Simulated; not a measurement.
All numbers below come from an electronic-structure code, DFT r2SCAN, scalar-relativistic, plane waves, PAW. Settings: cutoff 500 eV, Γ-centred meshes no coarser than 0.19 Å⁻¹ for metals and 0.3 Å⁻¹ for insulators (2π included), Gaussian smearing.

All energies are static (0 K, no zero-point motion). The comparison covers the computed candidates alone. The k mesh leaves about 4 meV/atom of noise in metals. No run is spin-polarised.

3 distinct structures were compared, and only named types are asked about.

Which is lower for BePd, the tungsten carbide or the caesium chloride structure, and by how much?

The caesium chloride structure, by 211 meV/atom. It takes 11.1 Å³/atom against 11.8.

Time and hardware: 8 of the runs behind this (r2SCAN cell relaxation) took 3.7 s to 6.4 min of wall time each (median 45 s), on 1 to 2 threads of Arm Neoverse V1 or Arm Neoverse V2 (where recorded). Some shared hosts; development build.
